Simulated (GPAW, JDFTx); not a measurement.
Given: the input of a run of GPAW 26.7.0 (ASE script) on CrBr2. The cell is a database's computed one, not the measured one.

The input run.py:

```python
from ase import Atoms
from ase.dft.bandgap import bandgap
from ase.io import write
from ase.units import GPa
from gpaw import GPAW, PW, setup_paths

setup_paths.insert(0, '.')

atoms = Atoms(['Br', 'Br', 'Cr'],
              cell=[[3.744669, -1.831055, 0.0],
                    [3.744669, 1.831055, 0.0],
                    [-0.726847, 0.0, 6.465946]],
              scaled_positions=[[0.354226, 0.354226, 0.766772],
                                [0.645774, 0.645774, 0.233228],
                                [0.0, 0.0, 0.0]],
              pbc=True)
atoms.set_initial_magnetic_moments([0.0, 0.0, 3.0])

calc = GPAW(mode=PW(600),
            xc='PBEsol',
            kpts={'size': (8, 8, 4), 'gamma': True},
            occupations={'name': 'fermi-dirac', 'width': 0.05},
            nbands=21,
            convergence={'density': 1e-05, 'energy': 1e-05},
            maxiter=150,
            txt='gpaw.txt')
atoms.calc = calc
energy = atoms.get_potential_energy()
forces = atoms.get_forces()
stress = atoms.get_stress()
calc.write('gs.gpw')
write('result.traj', atoms)
print(f'Energy: {energy:.6f} eV')
print('Forces (eV/A):')
print(forces.round(4))
print('Stress (GPa):', (stress / GPa).round(3))
print('Moments:', calc.get_magnetic_moments().round(3))
print('Fermi level:', round(calc.get_fermi_level(), 4), 'eV')
print(f'Gap: {bandgap(calc)[0]:.4f} eV, direct: {bandgap(calc, direct=True)[0]:.4f} eV')
```

Potentials or basis: PAW data sets generated in the run's folder for this functional, pw.

Launch:

```sh
$ gpaw-setup -f PBEsol Br Cr
$ OMP_NUM_THREADS=1 python run.py
```

**Question.** Translate it to JDFTx 1.7.0 (patched build). Potentials or basis there: PseudoDojo-SR-PBEsol-0.4.1-standard with smoothed tails, cutoff 1279 eV.

**Answer.** As run (cutoffs and basis follow the program's own potentials, and thresholds, step limits or extra output files can differ):

File CrBr2.in:

```
lattice \
    7.0763988374     7.0763988374    -1.3735417645 \
   -3.4601924691     3.4601924691     0.0000000000 \
    0.0000000000     0.0000000000    12.2188670766
coords-type Lattice
ion Br     0.3542260000     0.3542260000     0.7667720000 1
ion Br     0.6457740000     0.6457740000     0.2332280000 1
ion Cr     0.0000000000     0.0000000000     0.0000000000 1

ion-species pseudo/Br.upf
ion-species pseudo/Cr.upf
elec-cutoff 47 376
elec-ex-corr gga-PBEsol
kpoint-folding 8 8 4
elec-smearing Fermi 0.0018374661
elec-n-bands 22
spintype z-spin
initial-magnetic-moments Cr 3
elec-initial-magnetization 3 no
electronic-SCF nIterations 100 energyDiffThreshold 1e-09
electronic-minimize nIterations 30 energyDiffThreshold 1e-7
converge-empty-states yes
forces-output-coords Cartesian

dump-name run.$VAR
dump End Ecomponents EigStats BandEigs Kpoints Forces Stress
```

Potentials or basis: PseudoDojo-SR-PBEsol-0.4.1-standard with smoothed tails.

Command:

```sh
$ jdftx -c 1 -i CrBr2.in -o CrBr2.out
```

Both were run:

|  | GPAW | JDFTx |
| --- | --- | --- |
| Pressure | -2.2 GPa | -2.3 GPa |
| Largest force | 0.345 eV/Å | 0.379 eV/Å |
| Net moment | 4.00 μB per cell | 4.00 μB per cell |

The potentials hold 20 and 28 valence electrons a cell.

The magnetic state is the one that the start led to; the real crystal's order can differ.

Pressure is positive in compression.

Wall times with 3 atoms in the input: PBEsol single point in GPAW, 2.6 min on one thread of Arm Neoverse V2. Each time covers all that its run computed. The hosts were shared with other jobs, which can slow a run.
